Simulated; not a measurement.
# ReSe2 (P-1): notebook, part 2 of 2

Earlier steps stand in the parts before.

**5. Relaxation of cell and atoms, PBE+D4**

Contents of input.yaml:

```yaml
crystal:
  lattice:
    - [6.6065, 0.0, 0.0]
    - [-3.2505440691, 5.881070261, 0.0]
    - [-1.7331874072, -1.2020717223, 6.3879812794]
  atoms:
    - { symbol: Re, position: [0.2526, 0.6973, 0.5057] }
    - { symbol: Re, position: [0.7474, 0.3027, 0.4943] }
    - { symbol: Re, position: [0.6962, 0.698, 0.5063] }
    - { symbol: Re, position: [0.3038, 0.302, 0.4937] }
    - { symbol: Se, position: [0.0107, 0.8779, 0.2911] }
    - { symbol: Se, position: [0.9893, 0.1221, 0.7089] }
    - { symbol: Se, position: [0.017, 0.638, 0.778] }
    - { symbol: Se, position: [0.983, 0.362, 0.222] }
    - { symbol: Se, position: [0.5125, 0.64, 0.7772] }
    - { symbol: Se, position: [0.4875, 0.36, 0.2228] }
    - { symbol: Se, position: [0.5107, 0.8779, 0.2911] }
    - { symbol: Se, position: [0.4893, 0.1221, 0.7089] }
hamiltonian:
  xc: pbe
  pseudopotentials: { kind: paw }
  dispersion: d4
kpoints:
  mp_grid: { grid: [5, 5, 4] }
scf:
  occupations: { method: fermi_dirac, width: 0.05 }
output:
  forces: true
  stress: true
  write_density: true
  write_potential: true
  elf: true
  volumetric_format: npy
relax:
  f_tol: 0.01
  max_steps: 40
  cell: { stress_tol: 0.05 }
```

Potentials or basis: built-in PAW.

Command:

```sh
$ dft run input.yaml --threads 4 --pin off --max-ram 11264MiB --backend cpu --events-out ev --progress --plain --runs-dir out
```

What it wrote:

```text
Warning: RAYON_NUM_THREADS=4 ignored (pool sized by the plan → 4); use --threads N
Engine: dft, x86_64-unknown-linux-gnu
Pseudopotentials: kind: paw
Pseudopotential: Re, paw, valence charge 15, recommended cutoff 420 eV (normal), Re.paw
Pseudopotential: Se, paw, valence charge 16, recommended cutoff 420 eV (normal), Se.paw
Functional definition: PBE
  parameter kappa = 0.804
  parameter beta = 0.06672455060314922
  exchange = pbe_x(kappa = kappa, mu = beta*pi^2/3)
  correlation = pbe_c(beta = beta)
Crystal: 12 atoms, lattice volume = 248.194 Å³
Basis set: ecut = 420 eV, 4849 PW (Γ), exchange–correlation on 90×90×90 points (8 copies of the dense FFT grid, shifted against one another)
Bands: 113, of which v1, the nominal top of the filled ones, is band 94 counted from 1 (93 counted from 0)
Symmetry: 2 space group operations
Space group: P-1 (ITA 2), of the structure as read, at distance tolerance 6.3e-5 Å
k-points: 51 of 100
[... 202 lines left out ...]
  atom   8  Se     0.00170301     0.00378762     0.00048448
  atom   9  Se    -0.00142187     0.00282357     0.00086358
  atom  10  Se     0.00142187    -0.00282357    -0.00086358
  atom  11  Se     0.00056652    -0.00208292    -0.00350492
  atom  12  Se    -0.00056652     0.00208292     0.00350492
  max |Σ_I F_I| component: 0.00e0 eV/Å
--- Stress (GPa, compression-positive) ---
       -0.005432       0.002041      -0.011148
        0.002041      -0.004592      -0.006946
       -0.011148      -0.006946       0.013072
  P = ⅓ Tr σ = 0.0010 GPa (0.010 kbar)
--- Band table (eV; the first three rows and the last of 51) ---
  k-point 0: bands = ["-67.4863", "-67.4589", "-67.4540", "-67.4523", "-35.4464", "-35.4453", "-35.4425", "-35.4423", "-35.4339", "-35.4337", "-35.4257", "-35.4242", "-35.4194", "-35.4193", "-35.3938", "-35.3931", "-35.3891", "-35.3889", "-35.3656", "-35.3649", "-35.3524", "-35.3520", "-35.3393", "-35.3393", "-35.1920", "-35.1918", "-35.1845", "-35.1843", "-35.1438", "-35.1434", "-35.1246", "-35.1242", "-35.1110", "-35.1107", "-34.8426", "-34.8424", "-34.8412", "-34.8409", "-34.7918", "-34.7901", "-34.7873", "-34.7869", "-34.7690", "-34.7689", "-29.6094", "-29.5748", "-29.5363", "-29.4678", "-29.4012", "-29.3976", "-29.3869", "-29.3280", "-29.3041", "-29.2692", "-29.2084", "-29.1766", "-2.5436", "-1.0689", "-0.7301", "-0.5947", "-0.4048", "-0.2298", "0.0223", "0.0569", "5.6543", "5.7973", "5.8710", "5.9577", "7.1226", "7.3520", "7.4748", "7.6869", "7.9892", "8.4465", "8.9011", "9.0685", "9.1637", "9.2292", "9.3285", "9.5461", "9.8639", "9.9504", "10.3173", "10.4253", "10.5525", "10.9067", "11.0647", "11.1667", "11.4099", "11.5468", "12.0541", "12.2521", "12.4256", "12.5245", "13.8483", "14.4044", "14.4207", "14.5023", "14.5873", "14.7863", "15.2556", "15.3144", "15.4472", "15.9039", "15.9215", "15.9283", "16.1228", "16.5186", "17.0043", "17.1238", "17.7430", "17.9767", "18.5583"]
  k-point 1: bands = ["-67.4863", "-67.4589", "-67.4540", "-67.4523", "-35.4464", "-35.4453", "-35.4425", "-35.4423", "-35.4339", "-35.4337", "-35.4255", "-35.4244", "-35.4194", "-35.4193", "-35.3938", "-35.3931", "-35.3890", "-35.3889", "-35.3656", "-35.3649", "-35.3524", "-35.3521", "-35.3393", "-35.3393", "-35.1920", "-35.1918", "-35.1845", "-35.1843", "-35.1438", "-35.1434", "-35.1246", "-35.1242", "-35.1110", "-35.1107", "-34.8426", "-34.8424", "-34.8412", "-34.8409", "-34.7918", "-34.7901", "-34.7873", "-34.7869", "-34.7690", "-34.7689", "-29.6094", "-29.5748", "-29.5363", "-29.4678", "-29.4012", "-29.3976", "-29.3869", "-29.3279", "-29.3041", "-29.2692", "-29.2084", "-29.1766", "-2.4368", "-1.2007", "-0.7260", "-0.5989", "-0.4389", "-0.2609", "0.0122", "0.0642", "5.7056", "5.7991", "5.8566", "6.2283", "7.2383", "7.3123", "7.4830", "7.8027", "8.0475", "8.4571", "8.9423", "9.0613", "9.1438", "9.2521", "9.4157", "9.4523", "9.8194", "9.8560", "10.0190", "10.3056", "10.3300", "10.8496", "11.1067", "11.1684", "11.3997", "11.7106", "12.0021", "12.2660", "12.3360", "12.4976", "13.7486", "14.3099", "14.3805", "14.4907", "14.6006", "14.7334", "15.2462", "15.4939", "15.5680", "15.6336", "16.0380", "16.0979", "16.1709", "16.2653", "17.1541", "17.2855", "17.4758", "17.7419", "18.9339"]
  k-point 2: bands = ["-67.4863", "-67.4589", "-67.4540", "-67.4523", "-35.4464", "-35.4453", "-35.4425", "-35.4423", "-35.4339", "-35.4337", "-35.4251", "-35.4248", "-35.4194", "-35.4193", "-35.3938", "-35.3932", "-35.3890", "-35.3889", "-35.3656", "-35.3649", "-35.3524", "-35.3521", "-35.3393", "-35.3393", "-35.1920", "-35.1918", "-35.1845", "-35.1843", "-35.1438", "-35.1434", "-35.1246", "-35.1242", "-35.1110", "-35.1107", "-34.8426", "-34.8424", "-34.8412", "-34.8409", "-34.7918", "-34.7901", "-34.7873", "-34.7869", "-34.7690", "-34.7689", "-29.6094", "-29.5748", "-29.5364", "-29.4679", "-29.4012", "-29.3976", "-29.3869", "-29.3279", "-29.3041", "-29.2692", "-29.2084", "-29.1766", "-2.2939", "-1.3930", "-0.6952", "-0.6248", "-0.3915", "-0.3448", "0.0049", "0.0638", "5.6974", "5.7317", "5.8340", "6.8547", "7.3388", "7.3935", "7.5549", "7.6051", "8.0960", "8.4166", "8.8500", "9.0521", "9.1189", "9.2034", "9.5076", "9.5188", "9.5624", "9.7204", "9.9701", "10.1631", "10.2461", "10.7772", "11.1461", "11.1984", "11.4754", "11.8905", "11.9653", "12.0254", "12.2656", "12.5216", "13.7096", "14.1660", "14.3650", "14.5090", "14.5518", "14.5579", "15.2144", "15.3986", "15.5652", "15.9565", "16.0266", "16.1476", "16.3072", "16.4012", "16.8238", "17.2151", "17.8832", "18.0070", "18.6817"]
  k-point 50: bands = ["-67.4852", "-67.4599", "-67.4580", "-67.4483", "-35.4464", "-35.4453", "-35.4425", "-35.4423", "-35.4339", "-35.4337", "-35.4255", "-35.4244", "-35.4194", "-35.4193", "-35.3938", "-35.3932", "-35.3891", "-35.3889", "-35.3656", "-35.3649", "-35.3524", "-35.3521", "-35.3393", "-35.3393", "-35.1920", "-35.1918", "-35.1845", "-35.1843", "-35.1438", "-35.1434", "-35.1246", "-35.1242", "-35.1110", "-35.1107", "-34.8426", "-34.8424", "-34.8412", "-34.8409", "-34.7918", "-34.7901", "-34.7873", "-34.7869", "-34.7690", "-34.7689", "-29.5981", "-29.5683", "-29.4860", "-29.4618", "-29.4319", "-29.4076", "-29.3973", "-29.3662", "-29.3155", "-29.2305", "-29.2175", "-29.1811", "-2.0560", "-1.0961", "-0.9667", "-0.7452", "-0.7100", "-0.3080", "-0.1134", "0.1204", "6.1472", "6.3364", "6.5729", "6.8757", "6.9604", "7.3147", "7.5759", "7.9348", "8.0810", "8.1524", "8.4854", "8.6266", "8.8379", "9.0903", "9.2641", "9.4626", "9.6556", "9.8331", "10.1694", "10.2615", "10.4585", "10.5982", "10.9073", "11.0778", "11.1965", "11.3587", "11.4841", "11.7413", "12.0597", "12.4629", "13.7763", "14.1882", "14.2681", "14.4999", "14.5964", "14.6328", "14.7422", "14.9399", "15.1676", "15.5768", "15.7689", "16.1343", "16.3734", "16.6057", "18.1153", "18.3007", "18.6029", "18.9215", "19.9257"]
--- Relaxed structure (10 steps of the walk, 9 accepted, 1 SCFs on fresh bases) ---
  F+E_penalty+E_count = -87235.16188425 eV   max|allowed force component| = 5.430e-3 eV/Å   (the final SCF, on the basis selected at the relaxed cell)
  cell:  # Å, volume = 245.2083 Å³
    - [6.605850937191791, -0.0650422349974081, 0.05972837913314831]
    - [-3.308124958631603, 5.910629601243333, -0.28445667229948357]
    - [-1.6634297220894723, -1.461563171052844, 6.36394886269761]
  atoms:
    - { symbol: Re, position: [0.25239513619365955, 0.6842818518485805, 0.5095427016687727] }
    - { symbol: Re, position: [0.7476048638063404, 0.31571814815141946, 0.4904572983312275] }
    - { symbol: Re, position: [0.6977737018361754, 0.7095979540281547, 0.5028333085524868] }
    - { symbol: Re, position: [0.30222629816382474, 0.2904020459718453, 0.49716669144751335] }
    - { symbol: Se, position: [0.009685219689201843, 0.8440782390018281, 0.3018146347391995] }
    - { symbol: Se, position: [0.9903147803107983, 0.15592176099817184, 0.6981853652608008] }
    - { symbol: Se, position: [0.02708817791537893, 0.6874583646890897, 0.7667127333203015] }
    - { symbol: Se, position: [0.9729118220846208, 0.3125416353109104, 0.23328726667969854] }
    - { symbol: Se, position: [0.5317443011975715, 0.6474856741576916, 0.8001679725401812] }
    - { symbol: Se, position: [0.4682556988024284, 0.35251432584230835, 0.1998320274598186] }
    - { symbol: Se, position: [0.49215685212987953, 0.869975478271206, 0.2738000016684113] }
    - { symbol: Se, position: [0.5078431478701205, 0.13002452172879386, 0.7261999983315888] }
```

It took 8 min on 4 threads of Intel Xeon at 2.50GHz (Skylake/Cascade Lake), shared host; peak memory 1.5 GiB.

Results:

```yaml
Free_energy: -87235.1619 eV
Relaxed_volume: 20.43 Å³/atom
Relaxed_cell: a = 6.606 Å, b = 6.779 Å, c = 6.738 Å, α = 96.22°, β = 103.66°, γ = 119.79°
Space_group_after_relaxing_to_0.05_Å: P-1 (No. 2)
Energy_gained_by_relaxing: 101.3 meV/atom
Ionic_steps: 10
Pressure_after_relaxing: 0.0 GPa
Largest_force_after_relaxing: 0.007 eV/Å
Band_gap_on_the_k_mesh: 1.01 eV, indirect (least direct gap 1.10 eV)
```

Forces in eV/Å, atoms in the order of the input:
```
Re   0.003 -0.005 -0.004
Re  -0.003  0.005  0.004
Re   0.000  0.005 -0.001
Re   0.000 -0.005  0.001
Se  -0.002  0.000 -0.004
Se   0.002  0.000  0.004
Se  -0.002 -0.004  0.000
Se   0.002  0.004  0.000
Se  -0.001  0.003  0.001
Se   0.001 -0.003 -0.001
Se   0.001 -0.002 -0.004
Se  -0.001  0.002  0.004
```

Step by step:
| step | energy change (eV) | largest force (eV/Å) | volume (Å³) |
| --- | --- | --- | --- |
| 1 | 0.0000 | 2.9650 | 248.19 |
| 2 | -1.0716 | 1.0058 | 246.36 |
| 3 | -1.1924 | 0.2814 | 246.42 |
| 4 | -1.2079 | 0.1923 | 244.98 |
| 5 | -1.2143 | 0.0559 | 245.48 |
| 6 | -1.2159 | 0.0180 | 245.06 |
| 7 | -1.2163 | 0.0135 | 245.30 |
| 8 | -1.2166 | 0.0205 | 245.11 |
| 9 | -1.2167 | 0.0067 | 245.21 |
| 10 | -1.2160 | 0.0071 | 245.21 |

Final structure:
```cif
data_structure
_symmetry_space_group_name_H-M 'P 1'
_symmetry_Int_Tables_number 1
_cell_length_a 6.6064
_cell_length_b 6.7794
_cell_length_c 6.7382
_cell_angle_alpha 96.216
_cell_angle_beta 103.661
_cell_angle_gamma 119.794
_cell_volume 245.21
loop_
_atom_site_label
_atom_site_type_symbol
_atom_site_fract_x
_atom_site_fract_y
_atom_site_fract_z
_atom_site_occupancy
Re1 Re 0.25240 0.68428 0.50954 1
Re2 Re 0.74760 0.31572 0.49046 1
Re3 Re 0.69777 0.70960 0.50283 1
Re4 Re 0.30223 0.29040 0.49717 1
Se1 Se 0.00969 0.84408 0.30181 1
Se2 Se 0.99031 0.15592 0.69819 1
Se3 Se 0.02709 0.68746 0.76671 1
Se4 Se 0.97291 0.31254 0.23329 1
Se5 Se 0.53174 0.64749 0.80017 1
Se6 Se 0.46826 0.35251 0.19983 1
Se7 Se 0.49216 0.86998 0.27380 1
Se8 Se 0.50784 0.13002 0.72620 1
```

Levels at points of the mesh, in eV from the valence-band top:
```csv
k point,band 92,band 93,band 94,band 95,band 96,band 97
"(0.00, 0.00, 0.00)",-0.36,-0.18,-0.09,1.24,1.79,1.81
"(0.00, 0.00, -0.50)",-0.58,-0.34,-0.09,1.10,1.56,1.75
```

Caveat: odd divisions of the mesh miss points on the zone boundary, where band edges often lie, so the gap on the mesh can be too wide; the plane-wave basis is chosen anew once the cell has moved, so the energies of steps on either side of that aren't comparable; spin-orbit coupling is left out, which moves the levels of the heavy elements.

**6. The runs side by side**

| level | gap on the mesh (eV) | pressure (GPa) | relaxed volume (Å³/atom) | largest force (eV/Å) |
| --- | --- | --- | --- | --- |
| PBEsol+D4 | 0.89 | 0.0 | 19.78 | - |
| RPBE+D4 | 0.89 | 0.0 | 19.45 | 0.01 |
| revPBE | 1.21 | 0.0 | 29.72 | 0.01 |
| PBE+D4 | 1.01 | 0.0 | 20.43 | 0.01 |

Alike in all rows: task relaxation of cell and atoms; potentials or basis built-in PAW; no spin polarisation; cell relaxed; k mesh 5 × 5 × 4; cutoff (eV) 420; smearing fermi-dirac 0.05 eV.

Caveats: odd divisions of the mesh miss points on the zone boundary, where band edges often lie, so the gap on the mesh can be too wide; the plane-wave basis is chosen anew once the cell has moved, so the energies of steps on either side of that aren't comparable; spin-orbit coupling is left out, which moves the levels of the heavy elements; the PAW data sets come from PBE, with cores solved anew for the run's functional, which leaves a small shift of forces and pressure (some runs); the volume moved by over 15 % (some runs); the volume moved by +44 % from the deposited cell, more than functionals usually miss (some runs).

Total energies depend on the potentials used, so only differences within one code and one set of settings carry meaning.
